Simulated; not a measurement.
# Does relaxation matter for the field gradients of Cs3As with a Cs vacancy?

Start: a cell of Cs3As (space group P6_3cm) built from a structure deposited in the COD, with all atoms left at the host's positions.

Space group P31m (No. 157); a = 10.7830, c = 11.1470 Å, γ = 120.00°.

```csv
site,Wyckoff,site symmetry,x,y,z
Cs1,3c,..m,0.6331,0.0000,0.5104
Cs2,3c,..m,0.6331,0.6331,0.0104
Cs7,3c,..m,0.7043,0.0000,0.1789
Cs8,3c,..m,0.7043,0.7043,0.6789
Cs13,1a,3.m,0.0000,0.0000,0.9216
Cs14,2b,3..,0.6667,0.3333,0.2958
Cs15,2b,3..,0.3333,0.6667,0.7958
As18,3c,..m,0.0000,0.3284,0.3443
As19,3c,..m,0.6716,0.0000,0.8443
```

One atom of each set is listed.

The numbers come from a DFT calculation (PBE, plane waves and PAW, scalar-relativistic, 420 eV cutoff, Γ-centred 2×2×2 k-points, Fermi–Dirac smearing 0.01 eV, cell charge -1).

The largest force at the start is 0.31 eV/Å. Relaxing the ions at fixed cell moves them by 0.480 Å at most (atom 7, Cs) and 0.237 Å rms.

| site | moved (Å) | first shell before | first shell after | V_zz before (10²¹ V/m²) | η before |
| --- | --- | --- | --- | --- | --- |
| Cs1 | 0.016 | 4 As at 3.74–4.20 Å, 1 Cs at 3.77 Å; also 5 Cs at 4.09–4.18 Å | 4 As at 3.64–4.22 Å, 1 Cs at 3.71 Å; also 2 Cs at 3.94 Å | -6.69 | 0.87 |
| Cs2 | 0.138 | 4 As at 3.74–4.20 Å, 1 Cs at 3.77 Å; also 6 Cs at 4.08–4.18 Å | 4 As at 3.65–4.23 Å; also 9 Cs at 4.01–4.50 Å | -7.20 | 0.34 |
| Cs7 | 0.480 | 4 As at 3.75–4.45 Å, 1 Cs at 3.77 Å; also 6 Cs at 4.03–4.29 Å | 1 Cs at 3.71 Å, 3 As at 3.72–3.94 Å; also 5 Cs at 4.11–4.18 Å | -8.77 | 0.81 |
| Cs8 | 0.337 | 4 As at 3.75–4.45 Å, 1 Cs at 3.77 Å; also 6 Cs at 4.03–4.18 Å | 3 As at 3.61–3.82 Å; also 6 Cs at 3.94–4.20 Å | -6.79 | 0.95 |
| Cs13 | 0.023 | 3 As at 3.64 Å; also 3 Cs at 4.08 Å | 3 As at 3.60 Å | 12.70 | 0.00 |
| Cs14 | 0.197 | 3 As at 3.66 Å; also 3 Cs at 4.03 Å | 3 As at 3.65 Å | 14.69 | 0.00 |
| Cs15 | 0.152 | 3 As at 3.66 Å; also 3 Cs at 4.03 Å | 3 As at 3.72 Å | 13.77 | 0.00 |
| As18 | 0.145 | 10 Cs at 3.66–4.45 Å | 10 Cs at 3.61–4.69 Å | -0.55 | 0.09 |
| As19 | 0.069 | 11 Cs at 3.64–4.45 Å | 10 Cs at 3.60–4.23 Å; also 1 Cs at 4.85 Å | -1.16 | 0.11 |

Question: What are V_zz and η after the relaxation?

Answer: 

```csv
site,V_zz after,η after,change of V_zz
Cs1,-6.27,0.52,+0.42
Cs2,-6.68,0.52,+0.52
Cs7,13.23,0.14,–
Cs8,11.56,0.86,–
Cs13,16.83,0.00,+4.13
Cs14,12.72,0.00,-1.97
Cs15,12.66,0.00,-1.11
As18,1.58,0.27,–
As19,-2.21,0.59,-1.05
```

The largest change of V_zz along a kept axis is on Cs13, from 12.70 to 16.83. The whole tensor moves most on Cs7, by 6.53 along its most changed direction. In per cent, |V_zz| changes by -13 to +33 on Cs (all sites that start above 2, bar those whose gradient vanishes or changes sign or whose main axis turns by over 40°). Where |V_zz| stays above 0.1 and the axes keep their order, η moves most on Cs1, from 0.87 to 0.52. On As19 V_xx and V_yy change places (or their axes turn by over 50°), so the two values of η hide a larger change. On Cs7, Cs8, As18 the largest principal value lies along another axis in the second run, so the two V_zz can't be compared directly. The electronic state changes along with the positions (a gap opens), so the changes aren't those of geometry alone. The host's own positions weren't relaxed first, so part of the change far from the defect can be the host's relaxation.

The defect repeats with the cell of 23 atoms, so it feels its images: sites between two images don't show the values beside a lone defect, and zeros or small values of η there can come from the images' arrangement. As and Cs carry a gradient in the pure host already, so the values there aren't the defect's effect alone. A uniform background compensates the cell's charge. Without spin–orbit coupling (the program notes it for Cs) the gradients can shift by some per cent, and by up to a factor of two, as the program warns.
Before: The run isn't spin-polarised, and a state with spin may lie lower. The defect cell has no gap above 0.1 eV on its mesh, so the values can hang on the smearing and the k-mesh. The neighbours have not yet relaxed around the defect (largest force 0.31 eV/Å), so a real crystal will differ.

Of two timed runs behind this (inputs of 23 atoms), the shorter took 79 s of wall time and the longer 3.5 min, on one thread of AMD EPYC 7R43 (Zen 3). Launch command: `dft run input.yaml --threads 1 --pin off --max-ram 3072MiB --backend cpu --events-out ev --progress --plain --runs-dir out`. The machines were shared with other jobs. The program was a development build.
